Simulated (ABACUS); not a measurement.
# NiO (Fm-3m) in ABACUS: further runs

One crystal, NiO, is run at these levels: PBE; tasks: band structure, equation of state.

Everything below comes from runs of ABACUS 3.10.1. Logs are shortened: lines on timing, memory, paths and dates and some standing lists are left out, and cuts for length are marked.

## Step 1: The crystal as given

The structure is cubic, space group Fm-3m (No. 225). Conventional cell: a = 4.172 Å, b = 4.172 Å, c = 4.172 Å, α = 90.00°, β = 90.00°, γ = 90.00°. Around Ni (site symmetry m-3m) lie 6 O at 2.09 Å. O (site symmetry m-3m) is surrounded by 6 Ni at 2.09 Å.

## Step 2: Band structure, PBE, collinear spin, ferromagnetic start

Contents of INPUT:

```
INPUT_PARAMETERS
suffix              NiO
calculation         nscf
basis_type          lcao
pseudo_dir          ./
orbital_dir         ./
symmetry            -1
dft_functional      pbe
ecutwfc             100.0
pseudo_rcut         10
nspin               2
nbands              14
ks_solver           genelpa
smearing_method     fd
smearing_sigma      0.00367493
scf_thr             1e-07
scf_nmax            100
mixing_type         broyden
mixing_beta         0.4
init_chg            file
out_band            1
```

Contents of STRU:

```
ATOMIC_SPECIES
Ni 58.6934 Ni_ONCV_PBE-1.2.upf
O 15.9990 O_ONCV_PBE-1.2.upf

NUMERICAL_ORBITAL
Ni_confined-atom_7au_2s1p1d.orb
O_confined-atom_6au_1s1p.orb

LATTICE_CONSTANT
1.8897261246

LATTICE_VECTORS
0.0000000000 2.0859016400 2.0859016400
2.0859016400 0.0000000000 2.0859016400
2.0859016400 2.0859016400 0.0000000000

ATOMIC_POSITIONS
Direct

Ni
0.0
1
0.0000000000 0.0000000000 0.0000000000 1 1 1 mag 1

O
0.0
1
0.5000000000 0.5000000000 0.5000000000 1 1 1 mag 0
```

Contents of KPT:

```
K_POINTS
12
Line
0.00000000 0.00000000 0.00000000 10 // G
0.50000000 0.00000000 0.50000000 10 // X
0.50000000 0.25000000 0.75000000 10 // W
0.37500000 0.37500000 0.75000000 10 // K
0.00000000 0.00000000 0.00000000 10 // G
0.50000000 0.50000000 0.50000000 10 // L
0.62500000 0.25000000 0.62500000 10 // U
0.50000000 0.25000000 0.75000000 10 // W
0.50000000 0.50000000 0.50000000 10 // L
0.37500000 0.37500000 0.75000000 1 // K
0.62500000 0.25000000 0.62500000 10 // U
0.50000000 0.00000000 0.50000000 1 // X
```

Potentials or basis: SG15 ONCV 1.2 PBE, SZ LCAO (the cutoffs set its grid).

Run with:

```console
$ OMP_NUM_THREADS=1 mpirun -np 4 abacus > log
```

running log:

```text
ABACUS v3.10.1

               Atomic-orbital Based Ab-initio Computation at UStc

 ------------------------------------------------------------------------------------

 READING GENERAL INFORMATION
                           global_out_dir = OUT.NiO/
                           global_in_card = INPUT
                               pseudo_dir = ./
[... 8 lines left out ...]

 READING ATOM TYPE 1
                               atom label = Ni
                      L=0, number of zeta = 2
                      L=1, number of zeta = 1
                      L=2, number of zeta = 1
             number of atom for this type = 1
               magnetization of element 1 = 1

 READING ATOM TYPE 2
                               atom label = O
                      L=0, number of zeta = 1
                      L=1, number of zeta = 1
             number of atom for this type = 1
               magnetization of element 2 = 0

                        TOTAL ATOM NUMBER = 2
DIRECT COORDINATES
    atom                   x                   y                   z     mag                  vx                  vy                  vz
taud_Ni1            0.0000000000        0.0000000000        0.0000000000  1.0000        0.0000000000        0.0000000000        0.0000000000
taud_O1            0.5000000000        0.5000000000        0.5000000000  0.0000        0.0000000000        0.0000000000        0.0000000000

                          Volume (Bohr^3) = 122.492
                             Volume (A^3) = 18.1514

 Lattice vectors: (Cartesian coordinate: in unit of a_0)
                   +0             +2.0859             +2.0859
              +2.0859                  +0             +2.0859
              +2.0859             +2.0859                  +0
 Reciprocal vectors: (Cartesian coordinate: in unit of 2 pi/a_0)
            -0.239704           +0.239704           +0.239704
            +0.239704           -0.239704           +0.239704
            +0.239704           +0.239704           -0.239704
 The esolver type has been set to : ksdft_lcao

                PAO radial cut off (Bohr) = 10

 Read in pseudopotential file is Ni_ONCV_PBE-1.2.upf
                     pseudopotential type = NC
          exchange-correlation functional = PBE
                 nonlocal core correction = 0
                        valence electrons = 18
                                     lmax = 2
                           number of zeta = 0
                     number of projectors = 6
                           L of projector = 0
[... 5 lines left out ...]
                PAO radial cut off (Bohr) = 10

 Read in pseudopotential file is O_ONCV_PBE-1.2.upf
                     pseudopotential type = NC
          exchange-correlation functional = PBE
                 nonlocal core correction = 0
                        valence electrons = 6
                                     lmax = 1
                           number of zeta = 0
                     number of projectors = 4
                           L of projector = 0
                           L of projector = 0
                           L of projector = 1
                           L of projector = 1
     initial pseudo atomic orbital number = 0
 The readin total magnetization is 1

 SETUP THE ELECTRONS NUMBER
            electron number of element Ni = 18
      total electron number of element Ni = 18
             electron number of element O = 6
       total electron number of element O = 6
            AUTOSET number of electrons:  = 24
                           occupied bands = 12
                                   NLOCAL = 14
                                   NBANDS = 14
                                   NBANDS = 14
                                   NLOCAL = 14

%%%%%%%%%%%%%%%%%%%%%%%%%%%%%%%%%%%%%%%%%%%%%%%%%%%%%%%%%%%%%%%%%%%%%%%%%%%%%%%%%%%%%%%%%%%%%%%%%%%%%%%%%%
 Warning: the number of valence electrons in pseudopotential > 10 for Ni: [Ar] 3d8 4s2
 Pseudopotentials with additional electrons can yield (more) accurate outcomes, but may be less efficient.
 If you're confident that your chosen pseudopotential is appropriate, you can safely ignore this warning.
%%%%%%%%%%%%%%%%%%%%%%%%%%%%%%%%%%%%%%%%%%%%%%%%%%%%%%%%%%%%%%%%%%%%%%%%%%%%%%%%%%%%%%%%%%%%%%%%%%%%%%%%%%

 SETUP THE PLANE WAVE BASIS
 energy cutoff for charge/potential (unit:Ry) = 400
            fft grid for charge/potential = [ 36, 36, 36 ]
                        fft grid division = [ 3, 3, 3 ]
        big fft grid for charge/potential = [ 12, 12, 12 ]
                                     nbxx = 432
                                     nrxx = 11664

 SETUP PLANE WAVES FOR CHARGE/POTENTIAL
                    number of plane waves = 16529
                         number of sticks = 847

 PARALLEL PW FOR CHARGE/POTENTIAL
     PROC   COLUMNS(POT)             PW
        1            212           4133
        2            212           4134
        3            211           4129
        4            212           4133
 --------------- sum -------------------
        4            847          16529
                            number of |g| = 211
                                  max |g| = 36.0838
                                  min |g| = 0.172375

----------- Double Check Mixing Parameters Begin ------------
mixing_type: broyden
mixing_beta: 0.4
mixing_gg0: 1
mixing_gg0_min: 0.1
mixing_beta_mag: 1.6
mixing_gg0_mag: 0
mixing_ndim: 8
----------- Double Check Mixing Parameters End ------------

 SETUP K-POINTS
                                    nspin = 2
                                   nkstot = 102
K-POINTS DIRECT COORDINATES
 KPOINTS    DIRECT_X    DIRECT_Y    DIRECT_Z  WEIGHT
       1  0.00000000  0.00000000  0.00000000  1.0000
       2  0.05000000  0.00000000  0.05000000  1.0000
       3  0.10000000  0.00000000  0.10000000  1.0000
       4  0.15000000  0.00000000  0.15000000  1.0000
       5  0.20000000  0.00000000  0.20000000  1.0000
       6  0.25000000  0.00000000  0.25000000  1.0000
[... 22 lines left out ...]
      29  0.40000000  0.35000000  0.75000000  1.0000
      30  0.38750000  0.36250000  0.75000000  1.0000
[... 72 further k points ...]

           k-point number in this process = 102
       minimum distributed K point number = 102
                             nks(nspin=2) = 204
                          nkstot(nspin=2) = 204

[... K-POINTS CARTESIAN COORDINATES: 204 rows ...]

[... K-POINTS DIRECT COORDINATES: 204 rows ...]

 SETUP PLANE WAVES FOR WAVE FUNCTIONS
     energy cutoff for wavefunc (unit:Ry) = 100
              fft grid for wave functions = [ 36, 36, 36 ]
                    number of plane waves = 2685
                         number of sticks = 253

 PARALLEL PW FOR WAVE FUNCTIONS
     PROC   COLUMNS(POT)             PW
        1             63            671
        2             63            671
        3             64            673
        4             63            670
 --------------- sum -------------------
        4            253           2685

 SET NONLOCAL PSEUDOPOTENTIAL PROJECTORS
 SET NONLOCAL PSEUDOPOTENTIAL PROJECTORS
 max number of nonlocal projetors among all species is 6

 -------------------------------------------
 NONSELF-CONSISTENT
 -------------------------------------------

 SETUP SEARCHING RADIUS FOR PROGRAM TO SEARCH ADJACENT ATOMS
                  longest orb rcut (Bohr) = 7
   longest nonlocal projector rcut (Bohr) = 2.3
                     search radius (Bohr) = 18.6
              searching radius is (Bohr)) = 18.6
         searching radius unit is (Bohr)) = 1.89
                         PeriodicBoundary = 1
                        Radius(unit:lat0) = 9.84
                                   glayer = [ 6, 6, 6 ]
                             glayer_minus = [ 5, 5, 5 ]

Find the coordinate range of the input atom(unit:lat0).
                                  min_tau = [ -20.9, -20.9, -20.9 ]
                                  max_tau = [ 22.9, 22.9, 22.9 ]
                                BoxNumber = [ 11, 11, 11 ]

 SETUP EXTENDED REAL SPACE GRID FOR GRID INTEGRATION
                          real space grid = [ 36, 36, 36 ]
                 big cell numbers in grid = [ 12, 12, 12 ]
             meshcell numbers in big cell = [ 3, 3, 3 ]
                        extended fft grid = [ 19, 19, 19 ]
                dimension of extened grid = [ 51, 51, 51 ]
                            UnitCellTotal = 125
              Atom number in sub-FFT-grid = 2
    Local orbitals number in sub-FFT-grid = 14
                                ParaV.nnr = 4417
                                 init_chg = file
 try to read charge from file
 Read in the charge density: OUT.NiO//NiO-CHARGE-DENSITY.restart

 LCAO ALGORITHM --------------- ION=   1  ELEC=   1--------------------------------
[... levels at 204 k points of this process ...]

          total magnetism (Bohr mag/cell) = -1.98432e-07
       absolute magnetism (Bohr mag/cell) = 3.06179e-07
                        nelec for spin up = 12.0000
                      nelec for spin down = 12.0000

 Density error is 0.00000000000
----------------------------------------------------------
     Energy           Rydberg                 eV
----------------------------------------------------------
 E_KohnSham     -339.9228708317      -4624.8879238295
 E_KS(sigma->0) -339.9226099073      -4624.8843737712
 E_Harris       -339.9228708317      -4624.8879238295
 E_band         -17.4219799431       -237.0381976685
 E_one_elec     -157.4678235678      -2142.4596521813
 E_Hartree      94.8089941466        1289.9425420429
 E_xc           -38.0402118918       -517.5636348561
 E_Ewald        -239.2233076699      -3254.8000787184
 E_entropy(-TS) -0.0005218488        -0.0071001166
 E_descf        0.0000000000         0.0000000000
 E_exx          0.0000000000         0.0000000000
 E_Fermi        1.2812987033         17.4329632052
----------------------------------------------------------

 charge density convergence is achieved
 final etot is -4624.8879238 eV
 EFERMI = 17.432963205 eV

 STATE ENERGY(eV) AND OCCUPATIONS    NSPIN == 2
SPIN UP :
 1/102 kpoint (Cartesian) = 0.0000 0.0000 0.0000 (525 pws)
       1       -84.0812     0.00980392
       2       -44.9887     0.00980392
       3       -44.9887     0.00980392
       4       -44.9887     0.00980392
       5       -3.32832     0.00980392
       6        14.7507     0.00980392
       7        14.7507     0.00980392
       8        14.7507     0.00980392
       9        15.8250     0.00980392
      10        15.8250     0.00980392
      11        15.8250     0.00980392
      12        16.0800     0.00980392
      13        16.0800     0.00980392
      14        18.5648    1.44718e-12

 2/102 kpoint (Cartesian) = 0.0000 0.023970 0.0000 (525 pws)
       1       -84.0811     0.00980392
       2       -44.9895     0.00980392
       3       -44.9891     0.00980392
       4       -44.9891     0.00980392
       5       -3.28296     0.00980392
       6        14.1590     0.00980392
       7        14.6192     0.00980392
       8        14.6192     0.00980392
       9        15.8016     0.00980392
      10        15.9620     0.00980392
      11        15.9620     0.00980392
      12        16.0896     0.00980392
      13        16.4219     0.00980392
      14        18.8996    1.78633e-15
[... 33 lines left out ...]
 5/102 kpoint (Cartesian) = 0.0000 0.095882 0.0000 (516 pws)
       1       -84.0795     0.00980392
       2       -45.0008     0.00980392
       3       -44.9939     0.00980392
       4       -44.9939     0.00980392
       5       -2.68359     0.00980392
       6        11.3865     0.00980392
       7        13.8438     0.00980392
       8        13.8438     0.00980392
       9        15.4976     0.00980392
      10        16.2164     0.00980392
      11        16.7649     0.00980391
      12        16.7649     0.00980391
      13        17.1430     0.00977430
      14        21.9967    2.24489e-42

 6/102 kpoint (Cartesian) = 0.0000 0.11985 0.0000 (515 pws)
       1       -84.0789     0.00980392
       2       -45.0064     0.00980392
       3       -44.9962     0.00980392
       4       -44.9962     0.00980392
       5       -2.39528     0.00980392
       6        10.7695     0.00980392
       7        13.6694     0.00980392
       8        13.6694     0.00980392
       9        15.3531     0.00980392
      10        16.2777     0.00980392
      11        16.9222     0.00980356
      12        16.9222     0.00980356
      13        17.2544     0.00953587
      14        22.9375    1.51211e-50

[... levels at 198 further k points ...]

 --------------------------------------------
 !FINAL_ETOT_IS -4624.887923829479 eV
 --------------------------------------------

 Output bands in file: OUT.NiO/BANDS_1.dat

 Output bands in file: OUT.NiO/BANDS_2.dat
```

Wall time 0.59 s (4 MPI ranks of Intel Xeon Platinum 8375C at 2.90GHz (Ice Lake), shared host); peak memory 0.36 GiB.

The run converged, but some of its settings lie outside the range that counts as converged, so its numbers aren't taken as properties of the crystal.

Caveat: the atomic orbitals were generated for these runs and aren't a published set; the density is read from an earlier self-consistent run, whose mesh may be coarse; the basis of atomic orbitals isn't converged, which shifts pressures, moduli and gaps.

## Step 3: Equation of state, PBE, collinear spin, ferromagnetic start, 8.53 Å³/atom (volume scaled by 0.94)

Contents of INPUT:

```
INPUT_PARAMETERS
suffix              NiO
calculation         scf
basis_type          lcao
pseudo_dir          ./
orbital_dir         ./
symmetry            1
dft_functional      pbe
ecutwfc             100
pseudo_rcut         10
nspin               2
nbands              14
ks_solver           genelpa
smearing_method     fd
smearing_sigma      0.00367493
scf_thr             1e-07
scf_nmax            100
mixing_type         broyden
mixing_beta         0.4
cal_force           1
cal_stress          1
out_mul             1
```

Contents of STRU:

```
ATOMIC_SPECIES
Ni 58.6934 Ni_ONCV_PBE-1.2.upf
O 15.9990 O_ONCV_PBE-1.2.upf

NUMERICAL_ORBITAL
Ni_confined-atom_7au_2s1p1d.orb
O_confined-atom_6au_1s1p.orb

LATTICE_CONSTANT
5.4607250304

LATTICE_VECTORS
0.0000000000 0.7071067812 0.7071067812
0.7071067812 0.0000000000 0.7071067812
0.7071067812 0.7071067812 0.0000000000

ATOMIC_POSITIONS
Cartesian

Ni
0.0
1
0.0000000000 0.0000000000 0.0000000000 1 1 1 mag 1

O
0.0
1
0.7071067812 0.7071067812 0.7071067812 1 1 1 mag 0
```

Contents of KPT:

```
K_POINTS
0
Gamma
10 10 10 0 0 0
```

Potentials or basis: SG15 ONCV 1.2 PBE, SZ LCAO (the cutoffs set its grid).

Run with:

```console
$ OMP_NUM_THREADS=1 mpirun -np 4 abacus > log
```

Wall time 5.6 s (4 MPI ranks of Intel Xeon Platinum 8375C at 2.90GHz (Ice Lake), shared host); peak memory 0.4 GiB.

These settings aren't checked as converged: the numbers below hold their error.

What came out:

```
Free energy            : -4625.0910 eV
Pressure               : 38.7 GPa
Band gap on the k mesh : none (metal or under the smearing width)
Net moment             : 0.00 μB per cell
Absolute moment        : 0.00 μB per cell
Mulliken charges       : Ni +0.79; O -0.79 e
```

Caveat: the atomic orbitals were generated for these runs and aren't a published set; Mulliken charges move with the basis; the basis of atomic orbitals isn't converged, which shifts pressures, moduli and gaps; semilocal functionals often make such compounds metallic where correlation or magnetic order opens a gap, which also shifts bond lengths.

## Step 4: Equation of state, PBE, collinear spin, ferromagnetic start, 8.89 Å³/atom (volume scaled by 0.98)

INPUT is that of step 3.

Edit STRU of step 3 so:

```diff
@@ -9,3 +9,3 @@
 LATTICE_CONSTANT
-5.4607250304
+5.5371086997
```

KPT is that of step 3.

Run with:

```console
$ OMP_NUM_THREADS=1 mpirun -np 4 abacus > log
```

It took 5.3 s on 4 MPI ranks of Intel Xeon Platinum 8375C at 2.90GHz (Ice Lake), shared host; peak memory 0.4 GiB.

The run converged, but some of its settings lie outside the range that counts as converged, so its numbers aren't taken as properties of the crystal.

What came out:

| Property | Result |
| --- | --- |
| Free energy | -4625.2368 eV |
| Pressure | 26.1 GPa |
| Band gap on the k mesh | none (metal or under the smearing width) |
| Net moment | 0.00 μB per cell |
| Absolute moment | 0.00 μB per cell |
| Mulliken charges | Ni +0.78; O -0.78 e |

Caveat: the atomic orbitals were generated for these runs and aren't a published set; Mulliken charges move with the basis; the basis of atomic orbitals isn't converged, which shifts pressures, moduli and gaps; semilocal functionals often make such compounds metallic where correlation or magnetic order opens a gap, which also shifts bond lengths.

## Step 5: Equation of state, PBE, collinear spin, ferromagnetic start, 9.26 Å³/atom (volume scaled by 1.02)

INPUT is that of step 4.

Edit STRU of step 4 so:

```diff
@@ -9,3 +9,3 @@
 LATTICE_CONSTANT
-5.5371086997
+5.6114411761
```

KPT is that of step 4.

Run with:

```console
$ OMP_NUM_THREADS=1 mpirun -np 4 abacus > log
```

Wall time 5.3 s (4 MPI ranks of Intel Xeon Platinum 8375C at 2.90GHz (Ice Lake), shared host); peak memory 0.4 GiB.

These settings aren't checked as converged: the numbers below hold their error.

Results:

* Free energy: -4625.3313 eV
* Pressure: 15.9 GPa
* Band gap on the k mesh: none (metal or under the smearing width)
* Net moment: 0.00 μB per cell
* Absolute moment: 0.00 μB per cell
* Mulliken charges: Ni +0.77; O -0.77 e

Caveat: the atomic orbitals were generated for these runs and aren't a published set; Mulliken charges move with the basis; the basis of atomic orbitals isn't converged, which shifts pressures, moduli and gaps; semilocal functionals often make such compounds metallic where correlation or magnetic order opens a gap, which also shifts bond lengths.

## Step 6: Equation of state, PBE, collinear spin, ferromagnetic start, 9.62 Å³/atom (volume scaled by 1.06)

INPUT is that of step 5.

Edit STRU of step 5 so:

```diff
@@ -9,3 +9,3 @@
 LATTICE_CONSTANT
-5.6114411761
+5.6838548557
```

KPT is that of step 5.

Potentials or basis: SG15 ONCV 1.2 PBE, SZ LCAO (the cutoffs set its grid).

Run with:

```console
$ OMP_NUM_THREADS=1 mpirun -np 4 abacus > log
```

Wall time 5.6 s (4 MPI ranks of Intel Xeon Platinum 8375C at 2.90GHz (Ice Lake), shared host); peak memory 0.4 GiB.

The run converged, but some of its settings lie outside the range that counts as converged, so its numbers aren't taken as properties of the crystal.

Results:

```
Free energy            : -4625.3841 eV
Pressure               : 7.6 GPa
Band gap on the k mesh : none (metal or under the smearing width)
Net moment             : 0.00 μB per cell
Absolute moment        : 0.00 μB per cell
Mulliken charges       : Ni +0.76; O -0.76 e
```

Caveat: the atomic orbitals were generated for these runs and aren't a published set; Mulliken charges move with the basis; the basis of atomic orbitals isn't converged, which shifts pressures, moduli and gaps; semilocal functionals often make such compounds metallic where correlation or magnetic order opens a gap, which also shifts bond lengths.

## Step 7: Equation of state, PBE, collinear spin, ferromagnetic start

This step only gathers the single runs of the series.

The run converged, but some of its settings lie outside the range that counts as converged, so its numbers aren't taken as properties of the crystal.

Results:

| Property | Result |
| --- | --- |
| Equilibrium volume | 10.04 Å³/atom (rough: see the caveat) |
| Bulk modulus | 162 GPa (rough) |

Caveat: the atomic orbitals were generated for these runs and aren't a published set; the minimum lies near or beyond the end of the volumes run; the basis of atomic orbitals isn't converged, which shifts pressures, moduli and gaps.
